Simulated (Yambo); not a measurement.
# TiSe2 (P-3m1) in Yambo: further runs, part 2 of 3

Yambo 5.3.0.

## 3. Optical spectrum, PBEsol

The COD entry that gives the cell may itself be a prediction, so a difference from it is no test against experiment.

optics1.in reads:

```
optics
chi
Chimod= "HARTREE"
% BndsRnXd
 1 | 47 |
%
NGsBlkXd= 3 Ry
% LongDrXd
 1 | 0 | 0 |
%
% QpntsRXd
 1 | 1 |
%
% EnRngeXd
 0 | 20 | eV
%
% DmRngeXd
 0.1 | 0.1 | eV
%
ETStpsXd= 200
```

scf.in reads:

```
&CONTROL
  calculation = 'scf'
  prefix = 'pwscf'
  outdir = './tmp'
  pseudo_dir = './pseudo'
/
&SYSTEM
  ibrav = 0
  nat = 3
  ntyp = 2
  ecutwfc = 86
  nbnd = 31
  occupations = 'smearing'
  smearing = 'fd'
  degauss = 0.00367493
  force_symmorphic = .true.
/
&ELECTRONS
  conv_thr = 6d-10
  electron_maxstep = 120
  mixing_beta = 0.5
/
ATOMIC_SPECIES
Se    78.9710 Se.upf
Ti    47.8670 Ti.upf
CELL_PARAMETERS angstrom
   3.5360000000    0.0000000000    0.0000000000
  -1.7680000000    3.0622658278    0.0000000000
   0.0000000000    0.0000000000    6.0040000000
ATOMIC_POSITIONS crystal
Se     0.6666666667    0.3333333333    0.7448000000
Se     0.3333333333    0.6666666667    0.2552000000
Ti     0.0000000000    0.0000000000    0.0000000000
K_POINTS automatic
12 12 6 0 0 0
```

nscf.in reads:

```
&CONTROL
  calculation = 'nscf'
  prefix = 'pwscf'
  outdir = './tmp'
  pseudo_dir = './pseudo'
/
&SYSTEM
  ibrav = 0
  nat = 3
  ntyp = 2
  ecutwfc = 86
  nbnd = 102
  occupations = 'smearing'
  smearing = 'fd'
  degauss = 0.00367493
  force_symmorphic = .true.
/
&ELECTRONS
  conv_thr = 1d-08
  diago_full_acc = .true.
  diago_thr_init = 1d-06
/
ATOMIC_SPECIES
Se    78.9710 Se.upf
Ti    47.8670 Ti.upf
CELL_PARAMETERS angstrom
   3.5360000000    0.0000000000    0.0000000000
  -1.7680000000    3.0622658278    0.0000000000
   0.0000000000    0.0000000000    6.0040000000
ATOMIC_POSITIONS crystal
Se     0.6666666667    0.3333333333    0.7448000000
Se     0.3333333333    0.6666666667    0.2552000000
Ti     0.0000000000    0.0000000000    0.0000000000
K_POINTS automatic
3 3 2 0 0 0
```

Potentials or basis: PseudoDojo 0.4.1 SR PBEsol standard.

Run with:

```
$ OMP_NUM_THREADS=1 pw.x -in scf.in > scf.out
$ OMP_NUM_THREADS=1 pw.x -in nscf.in > nscf.out
$ cd tmp/pwscf.save; p2y; mv SAVE ../..; cd ../..
$ OMP_NUM_THREADS=1 yambo
$ OMP_NUM_THREADS=1 yambo -F optics1.in -J optics1 -C optics1_out
```

Yambo's report:

```text
[... sections 02.01 to 02.04 as in the set-up run ...]

  [02.05] Energies & Occupations
  ==============================

  [X] === General ===
  [X] Electronic Temperature                        :  0.258606E-1   300.100    [eV K]
  [X] Bosonic    Temperature                        :  0.258606E-1   300.100    [eV K]
  [X] Finite Temperature mode                       : yes
  [X] El. density                                   :  0.67679E+24 [cm-3]
  [X] Fermi Level                                   :  10.07944 [eV]

  [X] === Gaps and Widths ===
  [X] Conduction Band Min                           :  10.07944 [eV]
  [X] Valence Band Max                              :  10.07944 [eV]
  [X] Filled Bands                                  :  19
  [X] Metallic Bands                                :  20  23
  [X] Empty Bands                                   :   24  102

  [X] === Metallic Characters ===
  [X] N of el / N of met el                         :  44.00000   4.62391
  [X] Average metallic occ.                         :  0.288994

  [WARNING] [X] Metallic system

 [03] Transferred momenta grid and indexing
 ==========================================

 IBZ Q-points                                      :   6
 BZ  Q-points                                      :  18

 K/Q-points units:
 rlu = crystal or reduced units; cc = cartesian coordinates; iku = interal k-units

 Q [1]          [rlu]:  0.000000  0.000000  0.000000
 Q [2]          [rlu]:  0.000000  0.000000 -0.500000
 Q [3]          [rlu]:  0.84636E-17  0.33333       0.0000
 Q [4]          [rlu]:  0.84636E-17  0.33333     -0.50000
 Q [5]          [rlu]:  0.333333  0.333333  0.000000
 Q [6]          [rlu]:  0.333333  0.333333 -0.500000

 [WARNING] [Xd] User bands 1-47 break level degeneracy

 [04] Dipoles
 ============

  [04.01] Setup: observables and procedures
  =========================================

  [WARNING] [x,Vnl] slows the Dipoles computation. To neglect it rename the ns.kb_pp file
  [WF-Oscillators/G space/Transverse up loader] Normalization (few states)  min/max  :  0.29493E-17   1.0000

  [WR./optics1//ndb.dipoles]------------------------------------------------------
   Brillouin Zone Q/K grids (IBZ/BZ)                :   6  18   6  18
   RL vectors                                       :   7235 [WF]
   Fragmentation                                    : yes
   Electronic Temperature                           :  300.1000 [K]
   Bosonic    Temperature                           :  300.1000 [K]
   DIP band range                                   :    1   47
   DIP band range limits                            :  23  20
   DIP e/h energy range                             : -1.000000 -1.000000 [eV]
   RL vectors in the sum                            :   7235
   [r,Vnl] included                                 : yes
   Bands ordered                                    : yes
   Direct v evaluation                              : no
   Approach used                                    : G-space v
   Dipoles computed                                 : R V P [G-space]
   Wavefunctions                                    : Perdew, Burke & Ernzerhof SOL(X)+Perdew, Burke & Ernzerhof SOL(C)

  [WARNING] [r,Vnl^pseudo] included in position and velocity dipoles.

  [WARNING] In case H contains other non local terms, these are neglected

 [05] Optics
 ===========

 [X-CG] R(p) Tot o/o(of R):   2029  10254    100

 [WARNING] The system is a metal but Drude term not included.
```

o-optics1.eps_q1_inv_rpa_dyson:

```text
# Absorption @ Q(1):   1.00000000      0.00000000      0.00000000    [q->0 direction]
#
# [ X ] Hartree size                              :   43
# [GEN] GF Energies                               : Perdew, Burke & Ernzerhof SOL(X)+Perdew, Burke & Ernzerhof SOL(C)
# [GEN] Green`s Function                          : Retarded
#
# [GEN] Gauge                                     : Length
# [GEN] [r,Vnl] included                          : yes
#
#    E[1] [eV]          Im(eps)            Re(eps)            Im(eps_o)          Re(eps_o)
#
        0.000000           0.327347E-6        35.23343          -0.16539E-15        36.34735
        0.100503           4.650784           34.62602           4.712900           35.73930
        0.201005           6.830674           28.53738           6.928053           29.60666
        0.301508           3.204869           27.51857           3.283229           28.61425
        0.402010           2.144312           29.14973           2.236891           30.31747
        0.502513           2.157159           31.01911           2.286239           32.28871
[... 192 lines left out ...]
        19.89950           0.398348          -0.184181           0.175064          -0.039353
        20.00000           0.445281          -0.046557           0.227008           0.003719
#
```

Run time: 3.9 min. Hardware: 1 thread of Arm Neoverse V2, shared host; peak memory 0.31 GiB.

What came out:

```yaml
Band_gap_on_the_k_mesh_mean-field_level: none (metal or under the smearing width)
```

Dielectric function (along the field direction of the input):
```
energy (eV)  real part  imaginary part
       0.30      27.52            3.20
       0.80      40.22            5.49
       1.31      50.64           46.91
       1.81     -18.62            9.01
       2.31       4.10            5.79
       2.81      -1.28            9.68
       3.32      -0.71            3.36
       3.82       2.38            4.50
       4.32       1.89            7.42
       4.82      -0.46            4.90
       5.33      -1.92            3.26
       5.83      -0.74            1.96
       6.33       2.24            1.27
       6.83       1.98            3.57
       7.34       5.97            3.92
       7.84       2.76            5.62
       8.34       1.50           20.01
       8.84      -1.47           10.55
       9.35      -5.71            2.37
       9.85      -1.36            1.06
      10.35      -1.62            1.89
      10.85      -1.78            1.35
      11.36      -0.78            1.19
      11.86      -2.21            1.57
      12.36      -1.45            1.00
      12.86      -0.38            0.65
      13.37      -0.12            0.93
      13.87       0.04            0.87
      14.37      -0.07            0.95
      14.87      -0.06            0.85
      15.38      -0.09            0.56
      15.88       0.04            0.80
      16.38      -0.43            0.92
      16.88       0.63            0.56
      17.39       0.77            2.01
      17.89       0.20            0.63
      18.39       0.17            1.18
      18.89      -0.29            0.72
      19.40      -0.14            0.42
      20.00      -0.05            0.45
```

Caveat: the k mesh is coarse (spacing up to 0.68 Å⁻¹), so the values aren't converged; the intraband (Drude) term of the metal is left out; the ground state has no gap, which makes the many-body step unreliable; spectra need much finer meshes, so this one isn't converged; these spectra lack excitons.

[end of part 2 of 3]
